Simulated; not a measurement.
Runs of the program on Sb. It takes space group P6_3/mmc (No. 194, hexagonal). Conventional cell: a = 3.355 Å, b = 3.355 Å, c = 5.470 Å, α = 90.00°, β = 90.00°, γ = 120.00°. Sb (site symmetry -6m2) is surrounded by 12 Sb at 3.35 Å. This isn't the form of Sb at room conditions, which is rhombohedral.

| task | level | cell | cutoff (eV) | points for each segment of the path | gap on the mesh (eV) | pressure (GPa) | relaxed volume (Å³/atom) |
| --- | --- | --- | --- | --- | --- | --- | --- |
| relaxation of cell and atoms | revPBE | relaxed | 420 | - | none | 0.0 | (a) |
| band structure | BLYP | as given | 420 | 14 | none | 7.3 | - |
| band structure | r2SCAN | as given | 500 | 14 | none | 0.7 | - |
| relaxation of cell and atoms | BLYP | relaxed | 420 | - | none | 0.0 | 33.14 |

Alike in all rows: potentials or basis built-in PAW; no spin polarisation; k mesh 9 × 9 × 5; smearing fermi-dirac 0.05 eV.

Question: Fill in the values left out.

Answer: (a) 27.77.

Caveats: the PAW data sets come from PBE, with cores solved anew for the run's functional, which leaves a small shift of forces and pressure; the plane-wave basis is chosen anew once the cell has moved, so the energies of steps on either side of that aren't comparable (some runs); spin-orbit coupling is left out, which moves the levels of the heavy elements (some runs); the volume moved by over 15 % (some runs).

A k mesh can miss the band edges, and the runs leave out spin-orbit coupling on Sb.

A gap of «none» marks a metal or a gap under the smearing width.

Runs at the PBE level aren't shown here.

Wall times with 2 atoms in the input: BLYP band structure, 2.5 s; r2SCAN band structure, 6 s; revPBE cell relaxation, 7.3 s; BLYP cell relaxation, 22 s. They ran on 2 threads of Arm Neoverse V2. Launch command: `dft run input.yaml --threads 2 --pin off --max-ram 5632MiB --backend cpu --events-out ev --progress --plain --runs-dir out`. This isn't a like-for-like benchmark. The hosts were shared with other jobs. The program was a development build.
